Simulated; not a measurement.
**AsH₃ on several surfaces: where does it stick?**

Plane-wave DFT, PBE+D3(BJ), scalar-relativistic PAW potentials, cutoff 420 eV, no spin-orbit coupling; no spin polarisation. One AsH₃ on the relaxed slab of each surface, relaxed from 2 to 3 starts; the lowest end is kept. E_ads counts from the clean slab and the free molecule, negative is bound, no zero-point or thermal terms. A star marks a structure that wasn't matched here to a measured phase, so it may never have been made and needn't be stable; unstarred phases aren't always the most stable ones.

| surface | area per molecule (Å²) | slab thickness (Å) |
| --- | --- | --- |
| AgCl (Fm-3m)(110), top plane AgCl | 43 | 5.8 |
| C (Fd-3m)(110), top plane C | 36 | 6.3 |
| Nb (Im-3m)(110), top plane Nb | 30 | 4.6 |
| HfO₂ (P4_2/nmc)*(101), top plane O | 45 | 4.7 |

Problem. Order the surfaces by binding, and say what becomes of the molecule.

Solution.
| surface | E_ads (eV) | ends as | lowest atom over the slab (Å) |
| --- | --- | --- | --- |
| Nb (Im-3m)(110), top plane Nb | -5.32 | As + H + H + H | 0.85 |
| C (Fd-3m)(110), top plane C | -2.17 | AsH₂ + H | 0.85 |
| AgCl (Fm-3m)(110), top plane AgCl | -0.86 | one piece | 1.36 |
| HfO₂ (P4_2/nmc)*(101), top plane O | -0.41 | one piece | 2.24 |

Problem. What does that mean for selective growth or etching at 500 K?

Solution. Where it stays in one piece the residence time is τ = 10⁻¹³ s × exp(−E_ads/k_BT): AgCl (Fm-3m)(110), top plane AgCl 10^-4 s, HfO₂ (P4_2/nmc)*(101), top plane O 10^-9 s. Where it came apart without a barrier in the relaxation, the energy is that of a reaction, and the way back is recombination. The spread of 4.91 eV between the strongest and the weakest surface is 114 k_BT, which favours Nb (Im-3m)(110), top plane Nb. Selectivity in a process also hangs on barriers, coverage, defects and the groups that really cover the surface; few starts were tried, so lower ends can exist.

Spin-orbit coupling, left out, matters for the members with heavy elements. The ideal cut has dangling bonds and almost no gap in C (Fd-3m)(110), top plane C; real faces reconstruct or are closed and bind more weakly. Slabs are thin, meshes coarse (errors of a tenth or two of an eV), and their faces ideal or simply closed, not reconstructed as in a reactor.

Cost: about 490 core-minutes for the runs cited, on Arm Neoverse V1, Arm Neoverse V2, Intel Xeon Processor @ 2.70GHz (shared hosts).